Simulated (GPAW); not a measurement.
Crystal: Li2O.

```
O Li
1.0
     0.00000    2.32685    2.32685
     2.32685    0.00000    2.32685
     2.32685    2.32685    0.00000
O Li
1 2
Direct
  0.00000 0.00000 0.00000
  0.25000 0.25000 0.25000
  0.75000 0.75000 0.75000
```

The cell comes from a database or a generator and needn't be the stable form of this composition.

Base run:

| Quantity | Value |
| --- | --- |
| Program | GPAW 26.7.0 |
| Functional | PBE |
| Potentials or basis | GPAW PAW data sets (gpaw-data 1.2.1) |
| Cutoff | 800 eV |
| Basis | pw |
| k mesh | 10 × 10 × 10 |
| Occupations | fermi-dirac, width 0.05 eV |
| Spin | no spin polarisation |

Its results: band gap on the k mesh 4.93 eV, indirect (least direct gap 5.09 eV); pressure 1.1 GPa.

Q: After a change of settings the same cell gave: band gap on the k mesh 4.77 eV, indirect (least direct gap 5.06 eV); pressure -5.1 GPa. Which change was it?
A. cutoff from 800 eV to 600 eV; k mesh from 10 × 10 × 10 to 8 × 8 × 8
B. functional from PBE to PBEsol; potentials or basis from GPAW PAW data sets (gpaw-data 1.2.1) to PAW data sets generated in the run's folder for this functional
C. functional from PBE to LDA; potentials or basis from GPAW PAW data sets (gpaw-data 1.2.1) to the program's PAW data sets (release 1.2.1) made for this functional
D. functional from PBE to r2SCAN

A: C.

Timing: 6 timed runs behind this (inputs of 3 atoms) needed 10 s to 10 min of wall time each (median 35 s), on one thread of AMD EPYC 7R43 (Zen 3) or Intel Xeon Platinum 8375C (Ice Lake). For example: PBE single point, 10 s; LDA band structure, 30 s; PBE band structure, 33 s; PBEsol band structure, 36 s; r2SCAN band structure, 89 s. This isn't a like-for-like benchmark. The hosts were shared, so the times are rough.
